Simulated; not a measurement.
All numbers below come from an electronic-structure code, DFT r2SCAN, scalar-relativistic, plane waves, PAW. Settings: cutoff 500 eV, Γ-centred meshes no coarser than 0.19 Å⁻¹ for metals and 0.3 Å⁻¹ for insulators (2π included), Gaussian smearing.

Temperature and zero-point effects are left out. The comparison covers the computed candidates alone. No run is spin-polarised.

Order these relaxed structures of K2MgH4 by energy, lowest first, with the energy over the lowest of them.
A.

```
K Mg H
1.0
     5.54450   -1.63461    0.00000
     5.54450    1.63461    0.00000
    -2.96833    0.00000    5.91827
K Mg H
2 1 4
Direct
  0.66012 0.66012 0.67775
  0.33988 0.33988 0.32225
  0.00000 0.00000 0.00000
  0.62973 0.62973 0.05268
  0.37027 0.37027 0.94732
  0.04700 0.04700 0.31860
  0.95300 0.95300 0.68140
```

B.

```
K Mg H
1.0
    -2.00523    2.00523    6.76448
     2.00523   -2.00523    6.76448
     2.00523    2.00523   -6.76448
K Mg H
2 1 4
Direct
  0.35596 0.35596 0.00000
  0.64404 0.64404 0.00000
  0.00000 0.00000 0.00000
  0.14786 0.14786 0.00000
  0.85214 0.85214 0.00000
  0.50000 0.00000 0.50000
  0.00000 0.50000 0.50000
```

C.

```
K Mg H
1.0
     6.32942    0.00000    0.00000
     0.00000    6.32942    0.00000
     0.00000    0.00000    3.53636
K Mg H
2 1 4
Direct
  0.50000 0.00000 0.50000
  0.00000 0.50000 0.50000
  0.00000 0.00000 0.00000
  0.21033 0.21033 0.00000
  0.78967 0.21033 0.00000
  0.78967 0.78967 0.00000
  0.21033 0.78967 0.00000
```

B (0 meV/atom), A (80 meV/atom), C (196 meV/atom).

Wall times, where recorded: r2SCAN cell relaxation (5 runs, 2 to 7 atoms), 7.7 s to 3.1 min each on 1 to 2 threads; r2SCAN relaxation (2 atoms), 96 s on one thread. They ran on various AMD EPYC, Arm Neoverse and Intel Xeon processors (where recorded). Each time covers all that its run computed. Some hosts were shared, and the program was a development build.
